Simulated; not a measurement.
Here is a calculation.

Contents of input.yaml:

```yaml
crystal:
  lattice:
    - [-1.4325, 1.4325, 6.71]
    - [1.4325, -1.4325, 6.71]
    - [1.4325, 1.4325, -6.71]
  atoms:
    - { symbol: Cd, position: [0.0, 0.0, 0.0] }
    - { symbol: Ti, position: [0.676, 0.676, 0.0] }
    - { symbol: Ti, position: [0.324, 0.324, 0.0] }
hamiltonian:
  xc: r2scan
  pseudopotentials: { kind: paw }
kpoints:
  mp_grid: { grid: [13, 13, 13] }
  band_path:
    path:
      - [[0.0, 0.0, 0.0], [0.0, 0.0, 0.5], [-0.0227884205, 0.0227884205, 0.5], [-0.2613942103, 0.2613942103, 0.2613942103], [0.0, 0.0, 0.0], [0.5, 0.5, -0.5], [0.2613942103, 0.7386057897, -0.2613942103], [0.0, 0.5, 0.0], [0.25, 0.25, 0.25], [0.5, 0.5, -0.0227884205], [0.5, 0.5, -0.5]]
      - [[0.0, 0.0, 0.5], [0.25, 0.25, 0.25]]
    npoints: 14
scf:
  occupations: { method: fermi_dirac, width: 0.05 }
  n_extra_bands: 7
output:
  forces: true
  stress: true
  eigenvalues: true
  fatbands: true
```

Potentials or basis: built-in PAW.

Launch:

```console
$ dft run input.yaml --threads 2 --pin off --max-ram 5632MiB --backend cpu --events-out ev --progress --plain --runs-dir out
```

(1) Estimate the band gap on the k mesh.

(2) What does it give for the pressure?

(3) What does it give for the largest force?

Answers

(1) none (metal or under the smearing width).

(2) -1.4 GPa.

(3) 0.196 eV/Å.

Caveat: the PAW data sets come from PBE, with cores solved anew for the run's functional, which leaves a small shift of forces and pressure.

Timing: the r2SCAN band structure behind this (3 atoms in its input) needed 61 s on 2 threads of AMD EPYC 7571, with a peak memory of 0.75 GiB. The host was shared, so the time is rough. The program was a development build.
